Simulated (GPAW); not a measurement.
Crystal: Y.

```xyz
2
Lattice="3.6474 0.0000 0.0000 -1.8237 3.1587 0.0000 0.0000 0.0000 5.7306" Properties=species:S:1:pos:R:3 pbc="T T T"
Y     1.8237    1.0529    4.2980
Y     0.0000    2.1058    1.4326
```

| Item | Value |
| --- | --- |
| Program | GPAW 26.7.0 |
| Task | relaxation of cell and atoms |
| Functional | PBEsol |
| Potentials or basis | PAW data sets generated in the run's folder for this functional |
| Cutoff | 600 eV |
| Basis | pw |
| k mesh | 6 × 6 × 4 |
| Occupations | fermi-dirac, width 0.05 eV |
| Spin | no spin polarisation |

At the start: pressure -2.0 GPa; volume 33.01 Å³/atom.

**Question.** Where does the relaxation end?

**Answer.** Over 5 steps the energy falls by 11.1 meV/atom and the volume is 31.34 Å³/atom (-5.1 %); space group P6_3/mmc (No. 194, to 0.05 Å).

The path:
```
step  energy change (eV)  largest force (eV/Å)  pressure (GPa)  volume (Å³)
   1              0.0000                0.0000           -2.05        66.02
   2             -0.0052                0.0000           -1.81        65.61
   3             -0.0130                0.0000           -1.35        64.83
   4             -0.0199                0.0000           -0.70        63.81
   5             -0.0223                0.0000            0.07        62.67
```

Final structure:
```xyz
2
Lattice="3.5961 0.0000 0.0000 -1.7980 3.1143 0.0000 0.0000 0.0000 5.5959" Properties=species:S:1:pos:R:3 pbc="T T T"
Y     1.7980    1.0381    4.1970
Y     0.0000    2.0762    1.3990
```

Caveat: the real-space grid changes only in steps as the cell moves.

Run time: the PBEsol cell relaxation behind this (2 atoms in its input) took 99 s of wall time on one thread of Arm Neoverse V2. The host was shared, so the time is rough.
